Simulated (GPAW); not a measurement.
## CaS (Oldhamite) in GPAW: convergence with k mesh

The system is CaS (Oldhamite).

```
Ca S
1.0
     0.00000    2.84300    2.84300
     2.84300    0.00000    2.84300
     2.84300    2.84300    0.00000
Ca S
1 1
Direct
  0.00000 0.00000 0.00000
  0.50000 0.50000 0.50000
```

| Item | Value |
| --- | --- |
| Program | GPAW 26.7.0 |
| Task | convergence study |
| Functional | LDA |
| Potentials or basis | the program's PAW data sets (release 1.2.1) made for this functional |
| Cutoff | 600 eV |
| Basis | pw |
| k mesh | 2 × 2 × 2 |
| Occupations | fermi-dirac, width 0.05 eV |
| Spin | no spin polarisation |

These are the settings of the first run; the series varies k mesh, with any setting tied to it.

Hardware: 1 thread of Arm Neoverse V1 (shared host).

```
      k mesh  energy less the tightest run, at zero smearing (meV/atom)  pressure (GPa)  gap on the mesh (eV)  SCF cycles  CPU time (s)  peak memory (GiB)
   2 × 2 × 2                                                     318.23           -0.30                 1.909           9             3               0.13
   3 × 3 × 3                                                      37.11           -3.04                 2.467          10           3.6               0.13
   4 × 4 × 4                                                       6.54           -3.44                 2.152          10           5.4               0.14
   5 × 5 × 5                                                       1.40           -3.52                 2.290          10           6.3               0.14
   6 × 6 × 6                                                       0.35           -3.55                 2.163          10           9.1               0.14
   7 × 7 × 7                                                       0.09           -3.55                 2.230          10            11               0.14
   9 × 9 × 9                                                       0.00           -3.55                 2.204          10            18               0.15
11 × 11 × 11                                                       0.00           -3.55                 2.191          10            27               0.17
```

Against the tightest run, the energy stays within 1 meV/atom from 6 × 6 × 6 on; the pressure stays within 0.1 GPa from 5 × 5 × 5 on. Not settled before the last step: the gap on the mesh (to 0.01 eV). Meshes of other sizes hit other points, so gaps and Fermi surfaces needn't settle smoothly. The tightest run that finished is the yardstick and may itself not be fully converged.

Caveat, for the tightest run too: an odd mesh through Γ misses points on the zone boundary, where band edges often lie.
